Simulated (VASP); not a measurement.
Input of a VASP 6.6.1 run:

The input INCAR:

```
ALGO = Fast ; EDIFF = 1E-6
ENCUT = 520 ; GGA = PS
ISIF = 2 ; ISMEAR = 0
ISPIN = 2 ; LASPH = T
LCHARG = T ; LDAU = T
LDAUJ = 0 0 0 ; LDAUL = 2 -1 -1
LDAUPRINT = 1 ; LDAUTYPE = 2
LDAUU = 6 0 0 ; LELF = T
LMAXMIX = 4 ; LORBIT = 11
LREAL = F ; LVHAR = T
LWAVE = F ; MAGMOM = 0.5 0 0
NELM = 100 ; NUPDOWN = 0
PREC = Accurate ; SIGMA = 0.05
```

The input KPOINTS:

```
k-points
0
Gamma
  6 6 4
```

The input POSCAR:

```
TePtSe
1.0
    3.9076679000      0.0000000000      0.0000000000
   -1.9538339500      3.3841396700      0.0000000000
    0.0000000000      0.0000000000      5.3424151500
Pt Se Te
1 1 1
Direct
    0.3333333333      0.6666666667      0.9924856600
    0.6666666667      0.3333333333      0.7548986700
    0.0000000000      0.0000000000      0.2526146700
```

Potentials or basis: VASP PAW PBE potentials, release 64 (Pt, Se, Te).

Launch:

```sh
$ cat potpaw_PBE.64/Pt/POTCAR potpaw_PBE.64/Se/POTCAR potpaw_PBE.64/Te/POTCAR > POTCAR
$ mpirun -np 1 vasp_std > vasp.out
```

Question: Predict the pressure.

Answer: -5.6 GPa.

Question: Estimate the largest force.

Answer: 0.294 eV/Å.

Eigenvalues of the final occupation matrices:
| site | spin | trace | eigenvalues |
| --- | --- | --- | --- |
| site 1 d | 1 | 4.33 | 0.76 0.76 0.94 0.94 0.94 |
| site 1 d | 2 | 4.33 | 0.76 0.76 0.94 0.94 0.94 |

Caveat: the PAW data sets were made with another functional, which shifts forces and pressure a little; the total moment is fixed, so each spin has its own Fermi level. Spin-orbit coupling is left out, which matters for the levels of Pt, Te.

Cost: the PBEsol+U single point behind this (3 atoms in its input) took 35 s of wall time on one MPI rank of AMD EPYC 9R45 (Zen 5). The host was shared with other jobs, which can slow a run.
